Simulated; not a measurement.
A 6-atom cell of SnS2 (P6_3mc) from a materials database was put through the program (plane waves). The cell was relaxed beforehand with r2SCAN+rVV10.

Structure:
```cif
data_structure
_symmetry_space_group_name_H-M 'P 1'
_symmetry_Int_Tables_number 1
_cell_length_a 3.6609
_cell_length_b 3.6609
_cell_length_c 11.9399
_cell_angle_alpha 90.000
_cell_angle_beta 90.000
_cell_angle_gamma 120.000
_cell_volume 138.58
loop_
_atom_site_label
_atom_site_type_symbol
_atom_site_fract_x
_atom_site_fract_y
_atom_site_fract_z
_atom_site_occupancy
Sn1 Sn 0.33333 0.66667 0.62504 1
Sn2 Sn 0.66667 0.33333 0.12504 1
S1 S 0.66667 0.33333 0.74761 1
S2 S 0.33333 0.66667 0.24761 1
S3 S 0.00000 0.00000 0.00236 1
S4 S 0.00000 0.00000 0.50236 1
```

Abridged output:
```
scf.n_extra_bands = 5 over 26 filled bands (N_el = 52.0): the run solves 31 bands
Pseudopotential: Sn, paw, valence charge 14, recommended cutoff 500 eV (meta_gga)
Pseudopotential: S, paw, valence charge 6, recommended cutoff 500 eV (meta_gga)
Functional definition: r2SCAN0
Crystal: 6 atoms, lattice volume = 138.580 Å³
Basis set: ecut = 500 eV, 3547 PW (Γ)
Bands: 31, of which v1, the nominal top of the filled ones, is band 26 counted from 1 (25 counted from 0)
Symmetry: 12 space group operations
Space group: P63mc (ITA 186)
k-points: 14 of 72
[warm-up without exact exchange]
SCF 1 stopped early in 4 iterations: F = -15703.460750 eV  dr2 = 1.41e-4
[exact exchange on]
preconditioner: auto → none  [insulator: Δε(μ)=3.001 eV  ℏωp=17.8 eV]
SCF 2 stopped early in 6 iterations: F = -15702.182362 eV  dr2 = 5.57e-6
hybrid outer 1: dexx = +1.534e-2 eV, tail = 5.66e-5 eV
SCF 3 converged in 5 iterations: F = -15702.182188 eV  dr2 = 8.09e-10
hybrid outer 2: dexx = +1.322e-6 eV, tail = 2.16e-8 eV, Δε = 1.64e-3 eV, ΔF = 6.21e-3 eV/Å
Free energy (F): -15702.182188 eV
Fermi energy:    5.038617 eV
--- Per-component energies (eV) ---
  E_band       = -379.268376
  E_kinetic    = 798.086890
  E_local      = -3269.385359
  E_nonlocal   = 50.762068
  E_hartree    = 1728.772559
  E_xc         = -853.830114
  E_vxc        = -441.650821
  E_exx        = -139.820703
  E_paw        = -10888.650430
  E_vpaw       = -714.253300
  E_vtau       = 19.269299
  E_ewald      = -3129.014043
  E_core_change = 0.896944
--- Forces (eV/Å), atoms counted from 1 ---
  atom   1  Sn      0.00000      0.00000    -0.00589
  atom   2  Sn      0.00000      0.00000    -0.00589
  atom   3  S       0.00000      0.00000    -0.39666
  atom   4  S       0.00000      0.00000    -0.39666
  atom   5  S       0.00000      0.00000      0.40258
  atom   6  S       0.00000      0.00000      0.40258
--- Stress (GPa, compression-positive) ---
       -1.306966       0.000000       0.000000
        0.000000      -1.306966       0.000000
        0.000000       0.000000      -1.484899
  P = ⅓ Tr σ = -1.3663 GPa (-13.663 kbar)
--- Band table (eV; the first three rows and the last of 14) ---
  k-point 0: bands = […, 4.4207, 4.7644, 4.7644, 4.8909, 4.8909, 5.0259, 8.9110, 10.0729, 10.6753, 10.8264, …]
  k-point 1: bands = […, 4.3572, 4.3572, 4.8349, 4.8349, 4.8349, 4.8349, 9.5770, 9.5770, 10.7462, 10.7462, …]
  k-point 2: bands = […, 3.6973, 3.7336, 3.8857, 4.8348, 5.0083, 5.0386, 9.8020, 9.9467, 11.6022, 11.9122, …]
  k-point 13: bands = […, 1.3631, 1.3631, 4.1912, 4.1912, 4.1926, 4.1926, 9.5482, 9.5482, 13.3432, 13.3432, …]
```

bands.tsv, columns around the gap (it counts bands from 0):
```tsv
# k_distance	band_21	band_22	band_23	band_24	band_25	band_26	band_27	band_28	band_29
# fermi_ev = 5.038617
# [0, 0, 0] at k_distance = 0.000000
# [0.5, 0, 0] at k_distance = 0.990912
# [0.3333333333, 0.3333333333, 0] at k_distance = 1.563015
# [0, 0, 0.5] at k_distance = 2.737085
# [0.5, 0, 0.5] at k_distance = 3.727997
# [0.3333333333, 0.3333333333, 0.5] at k_distance = 4.300100
# [-0.109375, 0.21875, 0] at k_distance = 5.344041
# [0, 0.5, 0] at k_distance = 6.035769
# levels_relative_to = fermi_ev
0.000	-0.274	-0.274	-0.148	-0.148	-0.013	3.872	5.034	5.637	5.788
0.991	-2.330	-0.938	-0.553	-0.373	-0.225	3.047	3.463	6.555	6.861
1.563	-3.566	-1.375	-0.911	-0.911	-0.346	4.626	4.626	7.631	8.095
2.737	-0.681	-0.204	-0.204	-0.204	-0.204	4.538	4.538	5.708	5.708
3.728	-2.409	-0.780	-0.780	-0.386	-0.386	3.347	3.347	6.641	6.641
4.300	-3.675	-0.847	-0.847	-0.846	-0.846	4.510	4.510	8.305	8.305
5.344	-0.922	-0.666	-0.493	-0.444	0.017	4.888	4.966	7.027	7.151
6.036	-2.330	-0.938	-0.553	-0.373	-0.225	3.047	3.463	6.555	6.861
```
In order the rows are Γ, M, K, A, L, H, K–Γ (0.67), M.

Q: Write the input file that gave this output.

A:
```yaml
crystal:
  # lattice and atoms as above
kpoints:
  mp_grid: { grid: [6, 6, 2] }
  band_path:
    path:
      - [0.0, 0.0, 0.0]
      - [0.5, 0.0, 0.0]
      - [0.3333333333, 0.3333333333, 0.0]
      - [0.0, 0.0, 0.5]
      - [0.5, 0.0, 0.5]
      - [0.3333333333, 0.3333333333, 0.5]
      - [-0.109375, 0.21875, 0.0]
      - [0.0, 0.5, 0.0]
    npoints: 1
hamiltonian:
  xc: r2scan0
scf:
  occupations: { method: fixed }
  n_extra_bands: 5
output:
  forces: true
  stress: true
  eigenvalues: true
```
The exchange loop and the term E_exx show exact exchange. The term E_vtau belongs to a meta-GGA, which reads the kinetic-energy density. Keys that aren't typed take their defaults; thresholds and the kind of smearing can't be read off these lines.

Command: `dft run input.yaml --threads 4 --pin off --max-ram 5529MiB --backend cpu --events-out ev --progress --plain --runs-dir out`. Wall time 110 s on 4 threads of Arm Neoverse V2, with other jobs on the host; peak host memory 3.2 GiB.

No spin polarisation and no zero-point or thermal motion.

The runs are scalar-relativistic, without spin-orbit coupling.

The program warns that its thresholds are loose for a hybrid's stress.

The meshes of the hybrids are coarse, so their gaps aren't converged to the digits shown.
